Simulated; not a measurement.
# YNiC2: the cost of one run

Method: DFT r²SCAN, scalar-relativistic, plane waves, PAW.

## (1) The starting structure

It takes space group Amm2 (No. 38, orthorhombic). Conventional cell: a = 3.610 Å, b = 4.484 Å, c = 5.980 Å, α = 90.00°, β = 90.00°, γ = 90.00°. Y (site symmetry mm2) is surrounded by 8 C at 2.63 to 2.67 Å and 6 Ni at 2.95 Å. Around Ni (site symmetry mm2) lie 4 C at 1.93 to 1.98 Å. C (site symmetry m) has 1 C at 1.37 Å and 2 Ni at 1.93 to 1.98 Å as nearest neighbours.

Structure file:

```xyz
4
Lattice="3.6101 0.0000 0.0000 0.0000 2.2421 2.9902 0.0000 -2.2421 2.9902" Properties=species:S:1:pos:R:3 pbc="T T T"
Y     0.0000    0.0000    0.0205
Ni    1.8050    0.0000    3.6666
C     1.8050    0.6832    1.8134
C     1.8050   -0.6832    1.8134
```

This cell comes from an earlier session at r²SCAN: 12.102 Å³/atom at 0.04 GPa, on a 12×12×12 mesh.

## (2) Field gradients and densities at the nuclei

The input, input.yaml:

```yaml
crystal:
  lattice:
    - [3.6100813587, 0.0, 0.0]
    - [0.0, 2.2421119714, 2.9901962328]
    - [0.0, -2.2421119714, 2.9901962328]
  atoms:
    - { symbol: "Y", position: [0.0, 0.0034309373, 0.0034309373] }
    - { symbol: Ni, position: [0.5, 0.6131058637, 0.6131058637] }
    - { symbol: C, position: [0.5, 0.4555816346, 0.1508815643] }
    - { symbol: C, position: [0.5, 0.1508815643, 0.4555816346] }
basis:
  ecutwfc: 500
  ecutrho_ratio: 4
kpoints:
  mp_grid: { grid: [12, 12, 12] }
hamiltonian:
  xc: r2scan
scf:
  occupations: { method: gaussian, width: 0.05 }
output:
  forces: true
  stress: true
  eigenvalues: true
  efg: { contact_densities: true, quadrupole_moments_barn: { Ni: 0.162 } }
```

On the command line:

```sh
dft run input.yaml --threads 4 --pin off --max-ram 10240MiB --backend cpu --events-out ev --progress --plain --runs-dir out
```

What time and memory should one allow on 4 threads of Intel Xeon at 2.50GHz (Skylake/Cascade Lake), shared host?

About 43 s, with a peak of 0.84 GiB.
